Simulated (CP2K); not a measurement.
Crystal: SiRu.

```
CELL_PARAMETERS angstrom
2.91612 0.00000 0.00000
0.00000 2.91612 0.00000
0.00000 0.00000 2.91612
ATOMIC_POSITIONS crystal
Ru 0.00000 0.00000 0.00000
Si 0.50000 0.50000 0.50000
```

The cell comes from a database or a generator and needn't be the stable form of this composition.

Program: CP2K 2026.2. Alike in all runs: no spin polarisation; cell as given; k mesh 9 × 9 × 9.

Question: Order these runs on this cell by their pressure, lowest first.
A. level LDA; potentials or basis GTH_POTENTIALS Ru GTH-PADE-q16, Si GTH-PADE-q4; TZVP-MOLOPT-PBE-GTH basis; smearing fermi-dirac 0.01 eV; EPS_DEFAULT 1.0E-9; NGRIDS 5; CUTOFF of the grids 450 Ry; points a segment of the path (NPOINTS) 10; bands added on the path 6
B. level PBEsol; potentials or basis POTENTIAL_UZH Ru GTH-PBE-q16, Si GTH-PBE-q4; TZVP-MOLOPT-PBE-GTH basis; smearing fermi-dirac 0.05 eV; EPS_DEFAULT 1.0E-10; NGRIDS 5; CUTOFF of the grids 450 Ry
C. level r2SCAN; potentials or basis POTENTIAL_UZH Ru GTH-SCAN-q16, Si GTH-SCAN-q4; TZVP-MOLOPT-SCAN-GTH basis; smearing fermi-dirac 0.1 eV; EPS_DEFAULT 1.0E-9; NGRIDS 4; CUTOFF of the grids 675 Ry; points a segment of the path (NPOINTS) 10; bands added on the path 6

Answer: A (-5.6 GPa), B (2.0 GPa), C (8.7 GPa).

Caveats: the basis of atomic orbitals isn't converged, which shifts pressures, moduli and gaps; the potentials were made for another functional, which shifts forces and pressure (some runs).

Wall-clock times with 2 atoms in the input: LDA band structure, 63 s; PBEsol single point, 76 s; r2SCAN band structure, 2.4 min. They ran on one thread of Arm Neoverse V1. Launch command of the longest: `OMP_NUM_THREADS=1 cp2k.psmp -i siru_bands.inp -o siru_bands.out`. The times give a sense of scale, and aren't a controlled comparison. The hosts were shared with other jobs.
